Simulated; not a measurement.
# A vibration from a frozen displacement in TiSi

Theory: DFT r2SCAN, scalar-relativistic, plane waves, PAW. Settings: plane waves to 500 eV, k-mesh 16×22×22 (Γ-centred), Gaussian smearing 0.15 eV. No spin polarisation. Energies are free energies at this smearing, counted from the undisturbed cell; pressure is positive in compression.

The undisturbed cell (relaxed at this level; it needn't be the usual structure):

```
Ti Si
1.0
     3.81279    0.00000    0.00000
     0.00000    1.81654    2.07629
     0.00000   -1.81654    2.07629
Ti Si
1 1
Direct
  0.00000 0.05032 0.05032
  0.50000 0.55118 0.55118
```

Every Si atom is moved by x along the Cartesian unit vector (1.000, 0.000, 0.000); the cell and all other atoms stay fixed. The cell's volume is 28.76 Å³; the moved atoms weigh 28.085 u together and the others 47.867 u. Some rows repeat others by symmetry and weren't run.

```
  x (Å)  ΔE (meV/cell) total force on the moved atoms along the move (eV/Å) pressure (GPa)
-0.3000         404.28                                                2.8059          6.8060
-0.2625         306.50                                                2.4112          5.1992
-0.2250         223.24                                                2.0323          3.8115
-0.1875         153.88                                                1.6693          2.6417
-0.1500          97.87                                                1.3195          1.6886
-0.0750          24.26                                                0.6487          0.4276
 0.0000           0.00                                                0.0000          0.0103
 0.0750          24.26                                               -0.6487          0.4276
 0.1500          97.87                                               -1.3195          1.6886
 0.1875         153.88                                               -1.6693          2.6417
 0.2250         223.24                                               -2.0323          3.8115
 0.2625         306.50                                               -2.4112          5.1992
 0.3000         404.28                                               -2.8059          6.8060
```

What frequency belongs to this motion?

The force constant is k = −dF/dx = 8.649 eV/Å², from the parabola through x = -0.0750, 0 and 0.0750. In every cell the moved atoms swing against the rest, so the mass is μ = m₁m₂/(m₁ + m₂) = 17.700 u, and ν̃ = 521.5 cm⁻¹ × √(|k|/μ) = 365 cm⁻¹. To first order in x, and within 1 %, the force on every atom lies along the move and, within each of the two groups, in proportion to the atom's mass, so this is itself a mode at the zone centre of this cell.

How far does the harmonic law reach?

At x = -0.300 Å, kx²/2 = 389.22 meV against the computed 404.28 meV (+3.9 %): the well is still close to harmonic there.

The pressure changes with x². What does that say about the frequency under compression?

With E = k(V)x²/2, k ∝ V^(−2γ) and x scaling with the cell as V^(1/3), P − P0 = −∂E/∂V = (2γ − 2/3) ΔE/V. At x = 0.1500 Å, V(P − P0) = 28.76 × 1.67831 / 160.2 eV = 301.28 meV and ΔE = 97.87 meV, so γ = 1/3 + V(P − P0)/(2ΔE) = 1.87. This is the Grüneisen parameter of the motion under uniform scaling of the cell: shrinking the cell evenly by 1 % in volume raises the frequency by about 1.87 %.

In a metal these slopes depend on the k mesh and the smearing.

Cost: 7 runs of about 13 core-minutes in all, on Intel Xeon Processor @ 2.70GHz (shared hosts).